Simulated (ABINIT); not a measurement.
Crystal: HgS.

```
CELL_PARAMETERS angstrom
0.00000 2.92585 2.92585
2.92585 0.00000 2.92585
2.92585 2.92585 0.00000
ATOMIC_POSITIONS crystal
Hg 0.00000 0.00000 0.00000
S 0.75000 0.75000 0.75000
```

Measurements of this composition are mostly on another form, of space group No. 152.

Base run:

- Program: ABINIT 10.8.3 (patched build)
- Functional: BLYP
- Potentials or basis: JTH PAW PBE v2.0
- Cutoff: 653 eV
- k mesh: 8 × 8 × 8
- Occupations: fermi-dirac, width 0.05 eV
- Spin: no spin polarisation

Its results: band gap on the k mesh none (metal or under the smearing width); pressure 8.6 GPa.

Task: The run is repeated on the same cell with these changes: functional from BLYP to PBEsol. What comes out?

Result: Band gap on the k mesh none (metal or under the smearing width); pressure 1.0 GPa.

PBEsol binds more tightly than BLYP, so the same cell stands under less pressure.

Caveats: the PAW data sets were made with another functional, which shifts forces and pressure a little; spin-orbit coupling is left out, which moves the levels of the heavy elements.

Wall time of the runs with 2 atoms in the input: BLYP band structure, 3.1 min; PBEsol band structure, 3.6 min. They ran on one thread of Intel Xeon Platinum 8375C (Ice Lake). Launch command: `abinit run.abi > log 2>&1`. This isn't a like-for-like benchmark. The hosts were shared with other jobs, which can slow a run.
